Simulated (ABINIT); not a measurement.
## ScAs: band structure with revPBE

Crystal: ScAs.

```xyz
2
Lattice="0.0000 2.7320 2.7320 2.7320 0.0000 2.7320 2.7320 2.7320 0.0000" Properties=species:S:1:pos:R:3 pbc="T T T"
As    2.7320    2.7320    2.7320
Sc    0.0000    0.0000    0.0000
```

```json
{"Program": "ABINIT 10.8.3 (patched build)", "Task": "band structure", "Functional": "revPBE", "Potentials or basis": "JTH PAW PBE v2.0", "Cutoff": "408 eV", "k mesh": "8 × 8 × 8", "Occupations": "fermi-dirac, width 0.05 eV", "Spin": "no spin polarisation", "Fine-grid cutoff": "816.342 eV", "Exchange and correlation inside the PAW spheres": "full angular mesh (pawxcdev 0, this build's default; the released program takes 1)"}
```

| Item | Value |
| --- | --- |
| Pressure | 2.7 GPa |
| Band gap on the k mesh | none (metal or under the smearing width) |
| Valence electrons inside the program's atomic spheres | As 12.73; Sc 9.13 |

Levels at the corners of the path, in eV from the Fermi level:
| point | band 9 | band 10 | band 11 | band 12 | band 13 | band 14 | band 15 | band 16 | band 17 | band 18 |
| --- | --- | --- | --- | --- | --- | --- | --- | --- | --- | --- |
| Γ | -28.20 | -11.61 | 0.94 | 0.94 | 0.94 | 1.06 | 1.06 | 1.06 | 1.46 | 1.46 |
| X | -28.24 | -10.06 | -3.69 | -0.93 | -0.93 | -0.49 | 2.11 | 2.98 | 2.98 | 3.50 |
| W | -28.23 | -9.86 | -3.00 | -3.00 | -2.41 | 2.27 | 2.27 | 2.85 | 2.99 | 3.31 |
| K | -28.22 | -9.90 | -3.36 | -3.08 | -1.52 | 1.17 | 2.73 | 3.08 | 3.31 | 3.54 |
| Γ | -28.20 | -11.61 | 0.94 | 0.94 | 0.94 | 1.06 | 1.06 | 1.06 | 1.46 | 1.46 |
| L | -28.21 | -9.94 | -4.82 | -1.92 | -1.92 | 2.56 | 2.56 | 3.00 | 4.17 | 6.15 |
| U | -28.22 | -9.90 | -3.36 | -3.08 | -1.52 | 1.17 | 2.73 | 3.08 | 3.31 | 3.54 |
| W | -28.23 | -9.86 | -3.00 | -3.00 | -2.41 | 2.27 | 2.27 | 2.85 | 2.99 | 3.31 |
| L | -28.21 | -9.94 | -4.82 | -1.92 | -1.92 | 2.56 | 2.56 | 3.00 | 4.17 | 6.15 |
| K | -28.22 | -9.90 | -3.36 | -3.08 | -1.52 | 1.17 | 2.73 | 3.08 | 3.31 | 3.54 |

Run time: 85 s on 1 thread of Arm Neoverse V1, on a shared host, peak memory 0.13 GiB.

Caveat: the PAW data sets were made with another functional, which shifts forces and pressure a little.
